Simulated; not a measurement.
A crystal relaxed with r2SCAN has space group P-3m1 (No. 164) and a = 4.752 Å, c = 7.876 Å.

```csv
atom,site,x,y,z
Xx,1a,0.0000,0.0000,0.0000
Cd,2d,0.3333,0.6667,0.6313
Sb,2d,0.3333,0.6667,0.2516
```

r2SCAN gives an indirect gap of 0.34 eV, from Γ to Γ–A (0.40 of the way from Γ); the least direct gap is 0.39 eV at Γ. The HSE06 gap is indirect, 0.59 eV (Γ to Γ–A (0.20 of the way from Γ)), below the direct gap of 0.62 eV at Γ. With PBE the bands overlap by 0.02 eV (counted from 1, band 40 peaks at Γ and band 41 bottoms out at Γ–A (0.40 of the way from Γ)): no gap. Meshes: r2SCAN 6×6×4, HSE06 6×6×2, PBE 6×6×4.

Q: Which element is Xx?
A. Ba
B. Mg
C. Ca
D. Sr

A: D. Xx is Sr: a 5-atom cell of SrCd2Sb2 started from a crystallographic database. Around Sr lie 6 Sb at 3.38 Å; around Cd lie 4 Sb at 2.89–2.99 Å; around Sb lie 4 Cd at 2.89–2.99 Å and 3 Sr at 3.38 Å.

(Simulation; spin polarisation is off.)

No spin-orbit coupling is included; it can move band edges with weight on the heavy atoms by tenths of an eV.

Overlapping bands make a metal at that level, for which these meshes are coarse; small forces, stresses and energy differences are uncertain. A small overlap in a semilocal functional can be an artefact that a hybrid or GW lifts.

Where an edge lies off the special points, it is a point of the mesh or the k point where a search put PBE's edge or least direct gap, reused for the other functionals, whose own edges may lie a little apart; PBE's own value is read along its path and can be a few hundredths of an eV high.

The meshes of the hybrids are coarse, so their gaps aren't converged to the digits shown.
